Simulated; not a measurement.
A run of the program is set up as follows.

The input input.yaml:

```yaml
crystal:
  lattice:
    - [2.99455485, 0.0, 0.0]
    - [0.0, 2.99455485, 0.0]
    - [0.0, 0.0, 2.99455485]
  atoms:
    - { symbol: Ir, position: [0.513149, 0.503539, 0.486059] }
    - { symbol: Al, position: [0.013663, -0.000396, 0.000451] }
hamiltonian:
  xc: pbesol
  pseudopotentials: { kind: paw }
kpoints:
  mp_grid: { grid: [9, 9, 9] }
scf:
  occupations: { method: fermi_dirac, width: 0.05 }
output:
  forces: true
  stress: true
  eigenvalues: true
  write_density: true
  write_potential: true
  elf: true
  volumetric_format: npy
```

Potentials or basis: built-in PAW.

Run with:

```console
$ dft run input.yaml --threads 2 --pin off --max-ram 5632MiB --backend cpu --events-out ev --progress --plain --runs-dir out
```

Question: What does it give for the band gap on the k mesh?

Answer: None (metal or under the smearing width).

Question: Predict the pressure.

Answer: -1.3 GPa.

Question: Predict the largest force.

Answer: 0.323 eV/Å.

Forces in eV/Å, atoms in the order of the input:
```
Ir   0.011 -0.086  0.311
Al  -0.011  0.086 -0.311
```

Caveat: the PAW data sets come from PBE, with cores solved anew for the run's functional, which leaves a small shift of forces and pressure. The run has no spin-orbit coupling, so splittings on Ir are missing.
